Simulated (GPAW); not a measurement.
The system is Pb.

```
CELL_PARAMETERS angstrom
0.01933 2.46287 2.45281
2.50286 -0.00675 2.47889
2.48132 2.46742 0.01479
ATOMIC_POSITIONS crystal
Pb 0.00000 0.00000 0.00000
```

The cell isn't the ideal one: cell sheared at random, sigma 0.01, atoms nudged by 0.01 Å.

```yaml
Program: GPAW 26.7.0
Task: relaxation of cell and atoms
Functional: PBE
Potentials_or_basis: GPAW PAW data sets (gpaw-data 1.2.1)
Cutoff: 600 eV
Basis: pw
k_mesh: 5 × 5 × 5
Occupations: fermi-dirac, width 0.05 eV
Spin: no spin polarisation
```

At the start: pressure 2.0 GPa; volume 30.13 Å³/atom.

**Question.** Where does the relaxation end?

**Answer.** Over 17 steps the energy falls by 52.0 meV/atom and the volume is 32.03 Å³/atom (+6.3 %); space group Fmmm (No. 69, to 0.05 Å).

The path:
```csv
step,energy change (eV),largest force (eV/Å),pressure (GPa),volume (Å³)
1,0.0000,0.0000,2.00,30.13
2,-0.0056,0.0000,1.18,30.62
3,-0.0110,0.0000,-0.12,31.49
4,-0.0128,0.0000,-0.37,31.67
5,-0.0274,0.0000,-2.02,33.69
6,-0.0309,0.0000,-1.17,32.82
7,-0.0400,0.0000,-0.70,32.44
8,-0.0457,0.0000,0.34,31.71
9,-0.0463,0.0000,0.20,31.80
10,-0.0480,0.0000,-0.10,32.02
11,-0.0490,0.0000,-0.18,32.11
12,-0.0502,0.0000,-0.19,32.17
13,-0.0508,0.0000,-0.11,32.11
14,-0.0519,0.0000,0.08,31.96
15,-0.0519,0.0000,0.03,31.99
16,-0.0520,0.0000,-0.03,32.04
17,-0.0520,0.0000,-0.03,32.03
```

Final structure:
```xyz
1
Lattice="0.0079 2.3923 2.3530 2.8500 -0.0007 2.3456 2.8403 2.3946 -0.0110" Properties=species:S:1:pos:R:3 pbc="T T T"
Pb    0.0000    0.0000    0.0000
```

Caveat: the k mesh is coarse (spacing up to 0.44 Å⁻¹), so the values aren't converged; the real-space grid changes only in steps as the cell moves.

Timing: the PBE cell relaxation behind this took 3.9 min of wall time on one thread of Arm Neoverse V2. The host was shared, so the time is rough.
